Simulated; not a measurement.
**ZrO2: ideal shear of a crystal plane**

Theory: DFT PBE, scalar-relativistic, plane waves, PAW. The runs took a 420 eV cutoff, a Γ-centred 7×7×3 mesh and Gaussian smearing (0.05 eV). No spin polarisation. Energies are free energies at this smearing, counted from the undisturbed cell; pressure is positive in compression.

The undisturbed cell (relaxed at this level; this fluorite-type form isn't the usual structure):

```
Zr O
1.0
     2.55790   -2.55790    0.00000
     2.55790    0.00000   -2.55790
     5.11580    5.11580    5.11580
Zr O
3 6
Direct
  0.00000 0.00000 0.83335
  0.33333 0.33333 0.50002
  0.66667 0.66667 0.16668
  0.66667 0.66667 0.41668
  0.00000 0.00000 0.08335
  0.33333 0.33333 0.75002
  0.66667 0.66667 0.91668
  0.00000 0.00000 0.58335
  0.33333 0.33333 0.25002
```

The cut lies on the cell's a–b face, a (1 1 1) plane (indices in the standard cell, whose axes needn't be the Cartesian ones shown) of area 11.33 Å², between layers 1.48 Å apart. Vector c is tilted by f times 1·a + 0·b (length 3.617 Å) with the atoms' Cartesian places fixed: one unrelaxed fault a cell. The traction is dγ/du, the slope of γ against the slip u in Å. Some rows repeat others by symmetry and weren't run.

```csv
f,γ (mJ/m²),traction (GPa)
0.0000,0,0.0
0.1000,447,24.7
0.2000,1760,46.8
0.3000,3677,55.9
0.4000,5507,40.8
0.5000,6310,0.0
0.6000,5507,-40.8
0.7000,3677,-55.9
0.8000,1760,-46.8
0.9000,447,-24.7
```

Read off the first barrier and the stress needed to climb it, and compare with Frenkel's sinusoid.

The first sampled maximum lies at f = 0.500, a slip of 1.81 Å, with γ ≈ 6310 mJ/m², which stands in for the unstable fault energy γ_us, and the steepest sampled slope before it is 55.9 GPa. A sinusoid γ = γ_us sin²(πu/λ) with its maximum there has λ = 3.62 Å and a largest slope πγ_us/λ = 54.8 GPa (1 mJ/m² per Å = 0.01 GPa). The stand-in is too high: the stress and forces give a traction of 61.5 GPa across the line at this point, so it is no saddle, and slip that bends off the line crosses lower.

Is there a metastable fault on this line?

Apart from points where γ returns to about zero, no local minimum shows among the samples, so at this sampling the line offers no fault for a dislocation to split on; a fault can still lie off the line.

The cut is rigid; relaxing the faces lowers these energies and usually the stresses.

Cost: 6 runs of about 3.3 core-minutes in all, on Arm Neoverse N1 (shared hosts).